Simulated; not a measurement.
# Bi2Se3 (Paraguanajuatite) (R-3m): a series of runs, part 2 of 2

The steps go on from the part before.

## (4) Relaxation of cell and atoms, PBEsol

Input file input.yaml:

```yaml
crystal:
  lattice:
    - [2.0715, 1.1959810826, 9.5453333333]
    - [-2.0715, 1.1959810826, 9.5453333333]
    - [0.0, -2.3919621653, 9.5453333333]
  atoms:
    - { symbol: Bi, position: [0.5992, 0.5992, 0.5992] }
    - { symbol: Bi, position: [0.4008, 0.4008, 0.4008] }
    - { symbol: Se, position: [0.7883, 0.7883, 0.7883] }
    - { symbol: Se, position: [0.2117, 0.2117, 0.2117] }
    - { symbol: Se, position: [0.0, 0.0, 0.0] }
hamiltonian:
  xc: pbesol
  pseudopotentials: { kind: paw }
kpoints:
  mp_grid: { grid: [8, 8, 8] }
scf:
  occupations: { method: fermi_dirac, width: 0.05 }
output:
  forces: true
  stress: true
  eigenvalues: true
relax:
  f_tol: 0.01
  max_steps: 40
  cell: { stress_tol: 0.05 }
```

Potentials or basis: built-in PAW.

The run is started by

```sh
$ dft run input.yaml --threads 2 --pin off --max-ram 5632MiB --backend cpu --events-out ev --progress --plain --runs-dir out
```

The log of the run:

```text
Warning: RAYON_NUM_THREADS=2 ignored (pool sized by the plan → 2); use --threads N
basis.fft_grid_basis auto: the FFT boxes are laid along the combinations [[1, 0, -1], [0, 1, -1], [0, 0, 1]] of the cell's own vectors, 4.143, 4.143 and 9.840 Å long. The dense box has 30×30×72 points. Along the cell's own vectors, as sized, it would have 72×72×72, 5.76 times as many. Of the 12 symmetry operations that the crystal satisfies within crystal.symmetry.tolerance (time reversal apart; of a slab, those that keep its plane) the dense box along the cell's own vectors carries 12, and the one as laid loses 8 of those. basis.fft_grid_basis: typed keeps the cell's own vectors: state it where this run's energies or levels are differenced outside the engine with another run's, or held beside a run that keeps those vectors.
Engine: dft, aarch64-unknown-linux-gnu
Pseudopotentials: kind: paw
Pseudopotential: Bi, paw, valence charge 15, recommended cutoff 420 eV (normal), Bi.paw
Pseudopotential: Se, paw, valence charge 16, recommended cutoff 420 eV (normal), Se.paw
Functional definition: PBEsol
  exchange = pbesol_x
  correlation = pbesol_c
Crystal: 5 atoms, lattice volume = 141.890 Å³
Basis set: ecut = 420 eV, 2743 PW (Γ), FFT grids on a1−a3, a2−a3, a3, exchange–correlation on 60×60×144 points (8 copies of the dense FFT grid, shifted against one another)
Bands: 47, of which v1, the nominal top of the filled ones, is band 39 counted from 1 (38 counted from 0)
Symmetry: 12 space group operations
Space group: R-3m (ITA 166), of the structure as read, at distance tolerance 5.2e-5 Å
k-points: 65 of 512
Non-local potential: Bi, projectors of the file, l = 0: 2, l = 1: 2, l = 2: 2, l = 3: 2
Non-local potential: Se, projectors of the file, l = 0: 2, l = 1: 2, l = 2: 3, l = 3: 1
PAW form: soft (Blöchl's): semilocal exchange-correlation on the pseudo side does not see the compensation charge
[... 88 lines left out ...]
  atom   2  Bi     0.00000000     0.00000000    -0.00324999
  atom   3  Se     0.00000000    -0.00000000     0.00153973
  atom   4  Se     0.00000000     0.00000000    -0.00153973
  atom   5  Se    -0.00000000     0.00000000     0.00000000
  max |Σ_I F_I| component: 9.25e-18 eV/Å
--- Stress (GPa, compression-positive) ---
       -0.005362       0.000000      -0.000000
        0.000000      -0.005362       0.000000
       -0.000000       0.000000      -0.044300
  P = ⅓ Tr σ = -0.0183 GPa (-0.183 kbar)
--- Band table (eV; the first three rows and the last of 65) ---
  k-point 0: bands = ["-38.3899", "-38.3899", "-38.3894", "-38.3894", "-38.3867", "-38.3867", "-38.3864", "-38.3864", "-38.3851", "-38.3850", "-38.3107", "-38.3032", "-38.3032", "-38.2744", "-38.2744", "-13.9913", "-13.9913", "-13.9891", "-13.9891", "-13.9775", "-13.9748", "-13.9676", "-13.9676", "-13.9644", "-13.9644", "-5.4577", "-4.6701", "-3.8652", "-0.5236", "0.2743", "6.8201", "6.9035", "7.1544", "7.1544", "7.2172", "7.2172", "7.8414", "7.8414", "9.0770", "9.1948", "10.4022", "10.4022", "11.1575", "11.7739", "11.7739", "14.7987", "15.9469"]
  k-point 1: bands = ["-38.3899", "-38.3899", "-38.3894", "-38.3893", "-38.3867", "-38.3867", "-38.3864", "-38.3864", "-38.3851", "-38.3849", "-38.3107", "-38.3032", "-38.3032", "-38.2744", "-38.2744", "-13.9937", "-13.9910", "-13.9876", "-13.9854", "-13.9753", "-13.9727", "-13.9695", "-13.9679", "-13.9663", "-13.9642", "-5.3139", "-4.5487", "-3.7784", "-0.6107", "0.1125", "5.9817", "6.0830", "6.6660", "6.7097", "7.3158", "7.6786", "7.6874", "8.0685", "8.3099", "10.1625", "10.8232", "10.8830", "11.1588", "11.7558", "12.0100", "14.4003", "14.9928"]
  k-point 2: bands = ["-38.3898", "-38.3898", "-38.3894", "-38.3893", "-38.3868", "-38.3868", "-38.3864", "-38.3863", "-38.3851", "-38.3849", "-38.3107", "-38.3032", "-38.3032", "-38.2744", "-38.2744", "-14.0009", "-13.9970", "-13.9803", "-13.9780", "-13.9763", "-13.9718", "-13.9676", "-13.9665", "-13.9642", "-13.9629", "-4.8963", "-4.2173", "-3.5566", "-0.9440", "-0.3370", "4.8537", "5.3955", "5.8171", "6.1590", "6.6985", "7.1584", "7.7932", "7.8928", "8.5224", "10.2124", "10.9780", "11.1931", "11.8103", "12.2144", "13.1139", "13.5019", "15.2052"]
  k-point 64: bands = ["-38.3899", "-38.3899", "-38.3894", "-38.3894", "-38.3867", "-38.3867", "-38.3864", "-38.3864", "-38.3851", "-38.3850", "-38.3107", "-38.3032", "-38.3032", "-38.2744", "-38.2744", "-13.9913", "-13.9913", "-13.9891", "-13.9891", "-13.9773", "-13.9750", "-13.9676", "-13.9676", "-13.9643", "-13.9643", "-5.3063", "-5.0175", "-3.5430", "-0.9845", "0.6656", "6.2973", "7.0599", "7.0599", "7.4670", "7.4670", "7.5120", "7.6378", "7.6378", "8.5423", "9.6932", "10.7183", "10.7183", "11.0724", "11.4262", "11.4262", "14.7270", "15.6491"]
--- Relaxed structure (3 steps of the walk, 2 accepted, 1 SCFs on fresh bases) ---
  F+E_penalty+E_count = -40758.51548759 eV   max|allowed force component| = 3.250e-3 eV/Å   (the final SCF, on the basis selected at the relaxed cell)
  cell:  # Å, volume = 140.7871 Å³
    - [2.0653656953653, 1.1924394401775384, 9.527484187897022]
    - [-2.0653656953653, 1.1924394401775384, 9.527484187897022]
    - [8.260179435009567e-34, -2.3848788804049827, 9.527484187890776]
  atoms:
    - { symbol: Bi, position: [0.5996699692826638, 0.5996699692826638, 0.5996699692826638] }
    - { symbol: Bi, position: [0.400330030717336, 0.400330030717336, 0.40033003071733597] }
    - { symbol: Se, position: [0.7885162741118782, 0.7885162741118782, 0.7885162741118782] }
    - { symbol: Se, position: [0.21148372588812162, 0.21148372588812162, 0.21148372588812164] }
    - { symbol: Se, position: [-4.8925720933865124e-36, 1.3056093995142203e-36, -1.7934813468986563e-36] }
```

Run time: 47 s. Hardware: 2 threads of Arm Neoverse V2, shared host; peak memory 0.63 GiB.

What came out:

| Item | Value |
| --- | --- |
| Free energy | -40758.5155 eV |
| Relaxed volume | 28.16 Å³/atom |
| Relaxed cell | a = 9.821 Å, b = 9.821 Å, c = 9.821 Å, α = 24.28°, β = 24.28°, γ = 24.28° |
| Space group after relaxing (to 0.05 Å) | R-3m (No. 166) |
| Energy gained by relaxing | 0.7 meV/atom |
| Ionic steps | 3 |
| Pressure after relaxing | 0.0 GPa |
| Largest force after relaxing | 0.003 eV/Å |
| Band gap on the k mesh | 0.12 eV, direct |

Forces on the atoms (eV/Å):
```
Bi   0.000  0.000  0.003
Bi   0.000  0.000 -0.003
Se   0.000  0.000  0.002
Se   0.000  0.000 -0.002
Se   0.000  0.000  0.000
```

Step by step:
```csv
step,energy change (eV),largest force (eV/Å),volume (Å³)
1,0.0000,0.1543,141.89
2,-0.0039,0.0032,140.79
3,-0.0037,0.0032,140.79
```

Final structure:
```
Bi Se
1.0
     2.06537    1.19244    9.52748
    -2.06537    1.19244    9.52748
     0.00000   -2.38488    9.52748
Bi Se
2 3
Direct
  0.59967 0.59967 0.59967
  0.40033 0.40033 0.40033
  0.78852 0.78852 0.78852
  0.21148 0.21148 0.21148
  0.00000 0.00000 0.00000
```

Caveat: the plane-wave basis is chosen anew once the cell has moved, so the energies of steps on either side of that aren't comparable; spin-orbit coupling is left out, which as a rule narrows the gap of such compounds by several tenths of an eV; the PAW data sets come from PBE, with cores solved anew for the run's functional, which leaves a small shift of forces and pressure. A k mesh can miss the band edges.

## (5) Relaxation of cell and atoms, RPBE

Changes to input.yaml since step 4:

```diff
@@ -12,3 +12,3 @@
 hamiltonian:
-  xc: pbesol
+  xc: rpbe
   pseudopotentials: { kind: paw }
@@ -22,2 +22,6 @@
   eigenvalues: true
+  write_density: true
+  write_potential: true
+  elf: true
+  volumetric_format: npy
 relax:
```

The run is started by

```sh
$ dft run input.yaml --threads 2 --pin off --max-ram 5632MiB --backend cpu --events-out ev --progress --plain --runs-dir out
```

Wall time 3.8 min (2 threads of Arm Neoverse V2, shared host); peak memory 0.73 GiB.

The run converged. Its results:

* Free energy: -41251.6733 eV
* Relaxed volume: 37.20 Å³/atom
* Relaxed cell: a = 12.231 Å, b = 12.231 Å, c = 12.231 Å, α = 19.93°, β = 19.93°, γ = 19.93°
* Space group after relaxing (to 0.05 Å): R-3m (No. 166)
* Energy gained by relaxing: 60.9 meV/atom
* Ionic steps: 14
* Pressure after relaxing: 0.0 GPa
* Band gap on the k mesh: 0.91 eV, indirect (least direct gap 1.18 eV)

The path:
| step | energy change (eV) | largest force (eV/Å) | volume (Å³) |
| --- | --- | --- | --- |
| 1 | 0.0000 | 0.1607 | 141.89 |
| 2 | -0.1292 | 0.4895 | 162.89 |
| 3 | -0.2221 | 0.0997 | 163.16 |
| 4 | -0.2560 | 0.0929 | 164.34 |
| 5 | -0.2752 | 0.0229 | 169.15 |
| 6 | -0.2773 | 0.0422 | 171.86 |
| 7 | -0.2775 | 0.0086 | 172.08 |
| 8 | -0.2905 | 0.0098 | 172.08 |
| 9 | -0.2973 | 0.0097 | 175.45 |
| 10 | -0.3026 | 0.0132 | 181.63 |
| 11 | -0.3030 | 0.0312 | 185.00 |
| 12 | -0.3032 | 0.0021 | 185.07 |
| 13 | -0.3032 | 0.0008 | 185.99 |
| 14 | -0.3046 | 0.0006 | 185.99 |

Final structure:
```
CELL_PARAMETERS angstrom
2.11663 1.22204 11.98394
-2.11663 1.22204 11.98394
0.00000 -2.44407 11.98394
ATOMIC_POSITIONS crystal
Bi 0.61187 0.61187 0.61187
Bi 0.38813 0.38813 0.38813
Se 0.76483 0.76483 0.76483
Se 0.23517 0.23517 0.23517
Se 0.00000 0.00000 0.00000
```

Levels at points of the mesh, in eV from the valence-band top:
```tsv
k point	band 36	band 37	band 38	band 39	band 40	band 41	band 42	band 43
(0.00, 0.00, 0.00)	-0.72	-0.57	-0.57	-0.28	0.91	2.17	2.17	2.61
(0.00, 0.00, -0.50)	-1.60	-0.85	-0.67	-0.46	1.73	2.87	3.07	3.53
(0.00, -0.50, -0.50)	-1.54	-0.83	-0.68	-0.52	1.78	2.89	2.93	3.51
(-0.50, -0.50, -0.50)	-0.57	-0.57	-0.49	-0.48	0.93	2.17	2.17	2.59
```

Caveat: the volume moved by over 15 %; the plane-wave basis is chosen anew once the cell has moved, so the energies of steps on either side of that aren't comparable; spin-orbit coupling is left out, which as a rule narrows the gap of such compounds by several tenths of an eV; the PAW data sets come from PBE, with cores solved anew for the run's functional, which leaves a small shift of forces and pressure.

## (6) The runs side by side

```csv
level,gap on the mesh (eV),pressure (GPa),relaxed volume (Å³/atom)
LDA,0.03,0.0,27.13
PBE,0.69,0.0,31.62
PBEsol,0.12,0.0,28.16
RPBE,0.91,0.0,37.20
```

Alike in all rows: task relaxation of cell and atoms; potentials or basis built-in PAW; no spin polarisation; cell relaxed; k mesh 8 × 8 × 8; cutoff (eV) 420; smearing fermi-dirac 0.05 eV.

Caveats: the plane-wave basis is chosen anew once the cell has moved, so the energies of steps on either side of that aren't comparable; spin-orbit coupling is left out, which as a rule narrows the gap of such compounds by several tenths of an eV; the PAW data sets come from PBE, with cores solved anew for the run's functional, which leaves a small shift of forces and pressure (some runs); the volume moved by over 15 % (some runs).

Absolute energies hang on the potentials; compare differences alone.
